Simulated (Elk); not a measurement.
**TmBi: Kohn–Sham core eigenvalues**

```yaml
crystal:
  lattice:
    - [0.00000, 3.12004, 3.12004]
    - [3.12004, 0.00000, 3.12004]
    - [3.12004, 3.12004, 0.00000]
  atoms:
    - { symbol: Tm, position: [0.50000, 0.50000, 0.50000] }
    - { symbol: Bi, position: [0.00000, 0.00000, 0.00000] }
```

Atom numbers follow the list: Tm1, Bi2.

Structure from Materials Project entry mp-23234 (possibly hypothetical), not relaxed further.

Semilocal functionals without a Hubbard term describe localised f shells poorly; where the shell is localised, the real material differs.

Runs of this kind can end on a higher state of the open shell or of the magnetic order, so this needn't be the ground state of the method.

The calculation used Elk 11.2.3 with local patches, DFT, PBE, all-electron APW+lo, Dirac cores, scalar-relativistic bands.

Numerical set-up: a Γ-centred 8×8×8 k mesh, Fermi–Dirac smearing of 0.0272 eV, R·Kmax = 8 on the mean sphere radius, lmax = 10, spin-polarised from start moments Tm1 up, ending with a cell moment of 1.44 μB; no run of a second program bears this one out, and levels, gaps and moments can depend on Elk's basis and start.

Levels are Kohn–Sham eigenvalues in eV below the Fermi level. Cores are solved by the Dirac equation on point nuclei, without Breit or QED terms; the bands are scalar-relativistic. These are initial-state values: measured binding energies are usually larger (except deep s levels of the heaviest atoms), while splittings and shifts carry over better.

Tm1 (sphere radius 2.72 bohr, 67.13 e inside): 1s 59218.0, 2s 9983.7, 2p1/2 9514.9, 2p3/2 8534.7, 3s 2242.7, 3p1/2 2036.6, 3p3/2 1829.64, 3d3/2 1478.56, 3d5/2 1433.33, 4s 440.45, 4p1/2 357.60, 4p3/2 310.82, 4d3/2 174.60, 4d5/2 166.08

**Question.** List the core levels of Bi2.

**Answer.** 1s 90517.4, 2s 16244.0, 2p1/2 15604.2, 2p3/2 13284.0, 3s 3916.4, 3p1/2 3627.9, 3p3/2 3108.3, 3d3/2 2636.8, 3d5/2 2526.7, 4s 894.63, 4p1/2 769.26, 4p3/2 641.23, 4d3/2 437.67, 4d5/2 413.78, 4f5/2 149.65, 4f7/2 144.16, 5s 151.81, 5p1/2 108.39, 5p3/2 83.74.

**Question.** What are the spin–orbit splittings of the core shells of Tm1?

**Answer.** 2p 980.2 eV, 3p 207.0 eV, 3d 45.2 eV, 4p 46.8 eV, 4d 8.5 eV.

Run time: the Elk run behind this (2 atoms in its input) took 4.7 min of wall time on one thread (processor not recorded).
